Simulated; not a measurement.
Field gradients of LiInF₄ from run to run

Cell of run 1: an entry of the Crystallography Open Database (COD).

```cif
data_LiInF4
_symmetry_space_group_name_H-M 'Pbcn'
_symmetry_Int_Tables_number 60
_cell_length_a 4.7520
_cell_length_b 11.7210
_cell_length_c 4.9710
_cell_angle_alpha 90.000
_cell_angle_beta 90.000
_cell_angle_gamma 90.000
loop_
_atom_site_label
_atom_site_type_symbol
_atom_site_symmetry_multiplicity
_atom_site_Wyckoff_symbol
_atom_site_fract_x
_atom_site_fract_y
_atom_site_fract_z
Li Li 4 c 0.0000 0.0561 0.2500
In In 4 c 0.0000 0.3311 0.2500
F9 F 8 d 0.2620 0.4423 0.4308
F17 F 8 d 0.2272 0.1928 0.4199
```

One atom of each set is listed.

Relaxed positions (PBE, cell held):

Li (0.0000, 0.0556, 0.2500)
In (0.0000, 0.3329, 0.2500)
F9 (0.2640, 0.4450, 0.4342)
F17 (0.2283, 0.1906, 0.4127)

All runs are DFT with the program (plane waves and PAW, scalar-relativistic unless spin–orbit coupling is named, Γ-centred meshes, Fermi–Dirac smearing where given) in this cell.

Run 1: PBE, atoms as given; 420 eV, 5×2×4 k-points, smearing 0.02 eV.
Run 2: PBE, atoms relaxed; 420 eV, 5×2×4 k-points, smearing 0.02 eV.
Run 3: r2SCAN, at the relaxed atoms; 500 eV, 5×2×4 k-points, smearing 0.02 eV.
Run 4: PBE with spin–orbit coupling, at the relaxed atoms; 420 eV, 5×2×4 k-points, smearing 0.02 eV.

(1) What does each run give, and what moves the gradients most?

Answers

(1) 

| run | In V_zz (η) | F9 V_zz (η) | F17 V_zz (η) |
| --- | --- | --- | --- |
| 1 | 5.98 (0.69) | 10.24 (0.21) | 10.59 (0.48) |
| 2 | 5.71 (0.58) | 10.52 (0.17) | 10.52 (0.51) |
| 3 | 5.68 (0.56) | 9.96 (0.16) | 9.99 (0.50) |
| 4 | 5.68 (0.58) | 10.53 (0.17) | 10.53 (0.51) |

V_zz in 10²¹ V/m²; 3 of the 4 sets of like atoms are followed. Against run 1, the gradient tensors on these sites move by at most 0.57 in run 2 (In), 0.67 in run 3 (In), 0.59 in run 4 (In). Taken one at a time, the positions of the atoms (as given or relaxed) move the tensors on these sites by up to 0.57 (largest principal value of the change, on In), the functional (r2SCAN with its higher cutoff) by 0.56 (F9), spin–orbit coupling by 0.03 (In).

In run 1 the atoms aren't at the calculated equilibrium (largest force 0.48 eV/Å). The cell isn't the equilibrium one in run 1 (calculated pressure 6 GPa), and the entry's cell may itself be off.

Cost: 4 timed runs behind this (inputs of 24 atoms) took 50 s to 9.6 min of wall time each, on one thread of Arm Neoverse V2. Launch command: `dft run input.yaml --threads 1 --pin off --max-ram 3072MiB --backend cpu --events-out ev --progress --plain --runs-dir out`. The hosts were shared, and the program was a development build.
